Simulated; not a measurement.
This is a zone-centre phonon calculation by perturbation theory with the program on SrHfO3 (Pm-3m) from a database structure; the level of theory is PBEsol. Cell and atoms come from a relaxation with PBEsol.

input.yaml:
```yaml
crystal:
  lattice:
    - [4.105808182, 0.0, 0.0]
    - [0.0, 4.105808182, 0.0]
    - [0.0, 0.0, 4.105808182]
  atoms:
    - { symbol: Sr, position: [0.5, 0.5, 0.5] }
    - { symbol: Hf, position: [0.0, 0.0, 0.0] }
    - { symbol: O, position: [0.0, 0.5, 0.0] }
    - { symbol: O, position: [0.0, 0.0, 0.5] }
    - { symbol: O, position: [0.5, 0.0, 0.0] }
kpoints:
  mp_grid: { grid: [6, 6, 6] }
hamiltonian:
  xc: pbesol
scf:
  occupations: { method: fixed }
phonons:
  method: dfpt
  dielectric: true
  qpoints: [[0, 0, 0]]
  rigid_motions: translations
```

Run as `dft run input.yaml --threads 2 --pin off --max-ram 29491MiB --backend cpu --events-out ev --progress --plain --runs-dir out`.

Q: It ran on 2 threads of AMD EPYC 7R13 Processor (Zen 3) (shared host). About how long did it take, and what peak of host memory did it reach?

A: About 64 s, with a peak of 1.2 GiB.

The output, standing remarks left out:
```
Functional definition: PBEsol
Crystal: 5 atoms, lattice volume = 69.214 Å³
Basis set: ecut = 420 eV, 1357 PW (Γ)
Bands: 33, of which v1, the nominal top of the filled ones, is band 27 counted from 1 (26 counted from 0)
Symmetry: 48 space group operations
k-points: 80 of 216 (irreducible under 2 space group operations, time reversal used)
preconditioner: auto → Resta (q_TF=auto, 2.618 Å⁻¹)  ε∞=4.5  [insulator: Δε(μ)=3.452 eV  ℏωp=31.6 eV]
SCF 1 converged in 10 iterations: F = -20781.981939 eV  dr2 = 2.19e-12
SCF 1 converged in 5 iterations: F = -20781.974312 eV  dr2 = 8.95e-9
SCF converged after 10 iterations
Free energy (F): -20781.981939 eV
Fermi energy:    10.917990 eV
--- Phonons (Γ-DFPT): 4 representative perturbations + reference, on 80 of 216 k-points ---
  Γ frequencies (cm⁻¹): -58.75 -58.75 -58.75 0.00 0.00 0.00 119.54 119.54 119.54 179.26 179.26 179.26 588.26 588.26 588.26
  ε∞ (high-frequency dielectric tensor):
        4.471028     0.000000     0.000000
        0.000000     4.471028     0.000000
        0.000000     0.000000     4.471028
  Born effective charges Z* (e; rows j = field, columns β = displacement):
    site 0:
         2.58719    0.00000    0.00000
         0.00000    2.58719    0.00000
         0.00000    0.00000    2.58719
    site 1:
         5.75976    0.00000    0.00000
         0.00000    5.75976    0.00000
         0.00000    0.00000    5.75976
    site 2:
        -1.85693    0.00000    0.00000
         0.00000   -4.63310    0.00000
         0.00000    0.00000   -1.85693
    site 3:
        -1.85693    0.00000    0.00000
         0.00000   -1.85693    0.00000
         0.00000    0.00000   -4.63310
    site 4:
        -4.63310    0.00000    0.00000
         0.00000   -1.85693    0.00000
         0.00000    0.00000   -1.85693
  ε∞ is read to err by 1.3e-2, Z* by 3.0e-2 e
  optical modes at Γ without the LO–TO term, one row a degenerate level:
      ω (cm⁻¹)  modes    IR ((D/Å)²/amu)
        -58.75      3            39.8570
        119.54      3             0.0000
        179.26      3            35.9995
        588.26      3            64.9901
  optical modes at Γ + LO–TO along q̂ = [1.0000, 0.0000, 0.0000]:
      ω (cm⁻¹)  modes    IR ((D/Å)²/amu)
        -58.75      2            26.5714
        112.43      1             0.2534
        119.54      3             0.0000
        179.26      2            23.9997
        348.07      1             7.5233
        588.26      2            43.3267
        751.34      1            39.1722
  optical modes at Γ + LO–TO along q̂ = [0.0000, 1.0000, 0.0000]: as above
  optical modes at Γ + LO–TO along q̂ = [0.0000, 0.0000, 1.0000]: as above
```

One optical level at Γ is imaginary (59i cm⁻¹, printed negative): the cell isn't a minimum and would distort. The clamped-ion dielectric constant comes out as 4.47 in all directions. Born charges, averaged over directions: Sr +2.59, Hf +5.76, O -2.78 e.

The values are computed, spin-unpolarised, and not measurements.
